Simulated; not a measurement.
**What strain does to YOBr (P4/nmm)**

YOBr (P4/nmm) from a database structure, relaxed with r2SCAN+rVV10. Space group P4/nmm (No. 129), tetragonal; conventional cell a = 3.833 Å, c = 8.206 Å, 20.09 Å³ an atom. Around Y lie 4 O at 2.22 Å and 4 Br at 3.16 Å; around Br lie 4 Y at 3.16 Å; around O lie 4 Y at 2.22 Å.

The axes x, y and z are those of this cell:
```yaml
crystal:
  lattice:
    - [3.83307, 0.00000, 0.00000]
    - [0.00000, 3.83307, 0.00000]
    - [0.00000, 0.00000, 8.20579]
  atoms:
    - { symbol: Y, position: [0.00000, 0.50000, 0.13719] }
    - { symbol: Y, position: [0.50000, 0.00000, 0.86281] }
    - { symbol: Br, position: [0.00000, 0.50000, 0.66455] }
    - { symbol: Br, position: [0.50000, 0.00000, 0.33545] }
    - { symbol: O, position: [0.00000, 0.00000, 0.00000] }
    - { symbol: O, position: [0.50000, 0.50000, 0.00000] }
```

Unstrained: With PBE the gap is 4.389 eV and direct, at Γ. r2SCAN gives a direct gap of 4.955 eV at Γ. With HSE06 the gap is 5.632 eV and direct, at Γ. Meshes: PBE 6×6×4, r2SCAN 6×6×4, HSE06 4×4×2. Strains are changes of length per length. After each strain the atoms were relaxed again with r2SCAN+rVV10 in this cell and within any symmetry left, so distortions that break it or need a larger cell weren't tested; points keep the names that they have in the unstrained zone. (Simulation; spin polarisation is off.)

Changes of the least gap in eV (an overlap counts as a negative gap):
```csv
strain,volume change (%),space group,PBE,r2SCAN,HSE06
uniaxial +4.9 % along z,+4.9,P4/nmm,+0.147,+0.164,+0.165
"epitaxial +2.13 % in the xy plane, free normal strain -3.40 %",+0.8,P4/nmm,-0.201,-0.210,-0.217
uniaxial +2.93 % along y,+2.9,Pmmn,-0.111,-0.113,-0.116
```

Uniaxial +4.9 % along z, other directions held. HSE06: the gap goes from 5.632 to 5.797 eV (+0.165 eV); least and direct gap lie within 0.04 eV, so its kind isn't settled; with r2SCAN the top three valence levels at Γ, grouped 1+2 from the top over 124 meV, become 1+2 over 71 meV. Stress change with PBE, compression positive: xx -0.79, yy -0.79, zz -1.08 GPa.

Epitaxial +2.13 % in the xy plane, free normal strain -3.40 %. HSE06: the gap goes from 5.632 to 5.415 eV (-0.217 eV); with r2SCAN the top three valence levels at Γ, grouped 1+2 from the top over 124 meV, become 1+2 over 232 meV. Stress change with PBE, compression positive: xx -2.99, yy -2.99, zz -0.14 GPa.

Uniaxial +2.93 % along y, other directions held. HSE06: the gap goes from 5.632 to 5.516 eV (-0.116 eV); with r2SCAN the top three valence levels at Γ, grouped 1+2 from the top over 124 meV, become 1+1+1 over 262 meV. Stress change with PBE, compression positive: xx -1.04, yy -4.06, zz -0.64 GPa.

Spin-orbit coupling is left out.

The meshes of the hybrids are coarse, so their gaps aren't converged to the digits shown.

The splittings at Γ are without spin-orbit coupling, which is tenths of an eV in such compounds, regroups them and changes the shifts of the gap.

Wall-clock times with 6 atoms in the input: PBE single point (4 runs), 2.3 to 3.4 s each; r2SCAN single point (4 runs), 5.4 to 8 s each; HSE06 single point (4 runs), 38 to 49 s each. They ran on 4 threads of Arm Neoverse V1. Launch command: `dft run input.yaml --threads 4 --pin off --max-ram 4608MiB --backend cpu --events-out ev --progress --plain --runs-dir out`. This isn't a like-for-like benchmark. The hosts were shared with other jobs. The program was a development build.
